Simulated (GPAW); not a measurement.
Here is a GPAW 26.7.0 calculation.

run.py

```python
from ase import Atoms
from ase.filters import FrechetCellFilter
from ase.io import write
from ase.optimize import BFGS
from ase.units import GPa
from gpaw import GPAW, PW, setup_paths

setup_paths.insert(0, '.')

atoms = Atoms(['Cu', 'Cl', 'Cl'],
              cell=[[4.520648, 0.0, 0.0],
                    [0.0, 4.520648, 0.0],
                    [0.0, 0.0, 4.317712]],
              scaled_positions=[[0.0, 0.0, 0.0],
                                [0.0, 0.5, 0.0],
                                [0.5, 0.0, 0.0]],
              pbc=True)

calc = GPAW(mode=PW(600),
            xc='PBEsol',
            kpts={'size': (5, 5, 5), 'gamma': True},
            occupations={'name': 'fermi-dirac', 'width': 0.05},
            nbands=25,
            convergence={'density': 1e-05, 'forces': 0.0001},
            maxiter=150,
            txt='gpaw.txt')
atoms.calc = calc
opt = BFGS(FrechetCellFilter(atoms, scalar_pressure=10 * GPa), trajectory='relax.traj', logfile='-')
done = opt.run(fmax=0.02, steps=60)
calc.write('gs.gpw')
write('result.traj', atoms)
print('Converged:', done)
print('Cell:', atoms.cell.cellpar().round(4))
print('Volume:', round(atoms.get_volume(), 4))
print(atoms.get_scaled_positions().round(5))
```

Potentials or basis: PAW data sets generated in the run's folder for this functional, pw.

Run with:

```sh
$ gpaw-setup -f PBEsol Cl Cu
$ OMP_NUM_THREADS=1 python run.py
```

(1) Predict the relaxed cell.

(2) Predict the band gap on the k mesh.

(3) Estimate the relaxed volume.

Results:

(1) a = 4.482 Å, b = 4.482 Å, c = 2.628 Å, α = 90.00°, β = 90.00°, γ = 90.00°.

(2) none (metal or under the smearing width).

(3) 17.59 Å³/atom.

Caveat: with this Cu data set, volumes or pressures lay over 1.5 % or 2 GPa off other programs in two to four cells of ten; the real-space grid changes only in steps as the cell moves; the volume moved by over 15 % at a fixed basis, so the end points are rough; this functional lacks dispersion, which binds the layers, so the pressure and a relaxed spacing across them are unreliable; an odd number of electrons without spin polarisation forces a metal; a magnetic or distorted state may lie lower; the run has no spin polarisation; semilocal functionals often make such compounds metallic where correlation or magnetic order opens a gap, which also shifts bond lengths.

The PBEsol cell relaxation behind this (3 atoms in its input) took 4.3 min of wall time on one thread of Arm Neoverse V2. The host was shared with other jobs.
